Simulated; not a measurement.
# La2SnS5 — 139La nuclear quadrupole resonance

Cell: a computed structure from the Materials Project (it need not be an observed phase), taken as it stands.

```cif
data_La2SnS5
_symmetry_space_group_name_H-M 'Pbam'
_symmetry_Int_Tables_number 55
_cell_length_a 7.9839
_cell_length_b 11.3341
_cell_length_c 4.0190
_cell_angle_alpha 90.000
_cell_angle_beta 90.000
_cell_angle_gamma 90.000
loop_
_atom_site_label
_atom_site_type_symbol
_atom_site_symmetry_multiplicity
_atom_site_Wyckoff_symbol
_atom_site_fract_x
_atom_site_fract_y
_atom_site_fract_z
La La 4 h 0.5751 0.1689 0.5000
Sn Sn 2 a 0.5000 0.5000 0.0000
S7 S 4 h 0.6872 0.4307 0.5000
S11 S 4 g 0.8577 0.2016 0.0000
S13 S 2 c 0.5000 0.0000 0.0000
```

One atom of each set is listed.

Computed with an electronic-structure code: DFT, PBE, plane waves and PAW, scalar-relativistic, 420 eV cutoff, Γ-centred 4×3×8 k-points, Fermi–Dirac smearing 0.05 eV.

139La: I = 7/2, Q = 206.0 mb (year-2017 value). Static lattice, zero field.

**Question.** The simulated lines lie at 2.65, 4.55, 6.93 MHz. What are |C_Q|, η and |V_zz| at La?

**Answer.** For I = 7/2 and η = 0 the lines are |C_Q|/14 times 1, 2 and 3; η shifts the lowest up most. Here |C_Q| = 32.5 MHz, η = 0.20 and |V_zz| = 6.52 × 10²¹ V/m². The calculation gives V_zz positive; the lines don't show the sign. The site has 9 S at 2.84–3.30 Å.

The run finds no gap above 0.1 eV (a metal, or nearly one), so the gradients can move by 10 % or more with the k-mesh. Without spin–orbit coupling (the program notes it for La) the gradients can shift by some per cent, and by up to a factor of two, as the program warns. Semilocal functionals make gaps too small and can close them, so the real compound need not be a metal.

Run time: the run behind this (16 atoms in its input) took 52 s of wall time on one thread of Intel Xeon 6975P-C (Granite Rapids). The command was `dft run input.yaml --threads 1 --pin off --max-ram 2560MiB --backend cpu --events-out ev --progress --plain --runs-dir out`. The host was shared, and the program was a development build.
